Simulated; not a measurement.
# CuF2, relaxation

Launch command:

```bash
dft run input.yaml --threads 2 --pin off --max-ram 4096MiB --backend cpu --events-out ev --progress --plain --runs-dir out
```

The input file (plane waves):

```yaml
crystal:
  lattice:
    - [4.22185728, 0.0, 3.31123757]
    - [0.0, 4.55887242, 0.0]
    - [4.99630326, 0.0, -3.31123757]
  atoms:
    - { symbol: Cu, position: [0.0, 0.0, 0.0] }
    - { symbol: Cu, position: [0.5, 0.0, 0.5] }
    - { symbol: Cu, position: [0.0, 0.5, 0.5] }
    - { symbol: Cu, position: [0.5, 0.5, 0.0] }
    - { symbol: F, position: [0.172, 0.3, 0.128] }
    - { symbol: F, position: [0.672, 0.3, 0.628] }
    - { symbol: F, position: [0.328, 0.8, 0.872] }
    - { symbol: F, position: [0.828, 0.8, 0.372] }
    - { symbol: F, position: [0.328, 0.7, 0.372] }
    - { symbol: F, position: [0.828, 0.7, 0.872] }
    - { symbol: F, position: [0.172, 0.2, 0.628] }
    - { symbol: F, position: [0.672, 0.2, 0.128] }
  symmetry: { detect: false, time_reversal: true }
kpoints:
  mp_grid: { grid: [4, 4, 3], shift: [0, 0, 0] }
magnetization:
  spin_polarized: true
scf:
  occupations: { method: fermi_dirac }
  lower_state_search: "off"
hamiltonian:
  pseudopotentials: { kind: paw }
  xc: r2scan
  hubbard:
    projectors: all-electron-ortho-atomic
    sites: [{ species: Cu, l: d, u: 3.82, j: 0.77 }]
basis:
  ecutwfc: 500
  fft_grid_basis: typed
relax:
  max_steps: 80
  f_tol: 0.03
output:
  forces: true
  stress: true
  eigenvalues: true
  bader: true
  populations: true
  elf: true
  write_potential: true
  volumetric_format: npy
  dos:
    e_range: [-12, 8]
    de: 0.05
    projected: { site_lists: { Cu: [Cu], F: [F] } }
  write_density: true
checkpoint:
  read: saved_state
```

Origin of the cell: a database entry, scaled a little.

The smearing width isn't typed, so it takes its default of 0.1 eV.

The saved state is a converged single point of the same cell, with its larger moments on Cu1 down, Cu2 up, Cu3 down, Cu4 up.

The program first moved the atoms by about 0.01 Å at random, to leave a saddle point that the symmetry would hold.

Steps:

| step | ΔF (meV/atom) | max force component (eV/Å) | SCF iterations | step was |
| --- | --- | --- | --- | --- |
| 1 | 0.0 | 0.208 | 11 | accepted |
| 2 | -1.0 | 0.154 | 8 | accepted |
| 3 | -2.5 | 0.008 | 11 | accepted |
| 4 | -2.5 | 0.009 | 4 | accepted |

The starting structure.

Space group P2_1/c (No. 14); the run's cell has a = 5.365 Å, b = 4.559 Å, c = 5.994 Å, α = 90.00°, β = 71.64°, γ = 90.00°. Shortest distances: Cu–F 1.91 Å, F–F 2.63 Å, Cu–Cu 3.33 Å.

After:

Space group P2_1/c (No. 14); the run's cell has a = 5.365 Å, b = 4.559 Å, c = 5.994 Å, α = 90.00°, β = 71.64°, γ = 90.00°. Shortest distances: Cu–F 1.91 Å, F–F 2.68 Å, Cu–Cu 3.33 Å.

```yaml
crystal:
  lattice:
    - [4.22186, 0.00000, 3.31124]
    - [0.00000, 4.55887, 0.00000]
    - [4.99630, 0.00000, -3.31124]
  atoms:
    - { symbol: Cu, position: [0.00016, 0.00041, 0.99989] }
    - { symbol: Cu, position: [0.50014, 0.00074, 0.49962] }
    - { symbol: Cu, position: [0.00018, 0.50072, 0.49984] }
    - { symbol: Cu, position: [0.50018, 0.50040, 0.99959] }
    - { symbol: F, position: [0.16865, 0.29785, 0.12601] }
    - { symbol: F, position: [0.66865, 0.29801, 0.62593] }
    - { symbol: F, position: [0.33169, 0.79782, 0.87351] }
    - { symbol: F, position: [0.83165, 0.79800, 0.37360] }
    - { symbol: F, position: [0.33174, 0.70323, 0.37348] }
    - { symbol: F, position: [0.83166, 0.70313, 0.87360] }
    - { symbol: F, position: [0.16855, 0.20325, 0.62603] }
    - { symbol: F, position: [0.66863, 0.20313, 0.12594] }
```

```yaml
Free_energy_lowered_by: 2.5 meV/atom
Final_pressure: -1.48 GPa
Relaxation_steps_listed: 4
Site_moments_at_the_end_small_spheres_which_read_low: Cu1 -0.8, Cu2 +0.8, Cu3 -0.8, Cu4 +0.8 μB
Total_moment: 0.00 μB
```

Caveats: the SCF threshold is looser than advised for a stress; the displaced walk ended near the symmetry of the start; the magnetic state was chosen at the start cell and may not be the lowest after relaxing; the program displaced the start to leave a saddle point.

It ran for 12 min on 2 threads of Arm Neoverse V1 (shared host), peak memory 1.3 GiB, from a saved density.
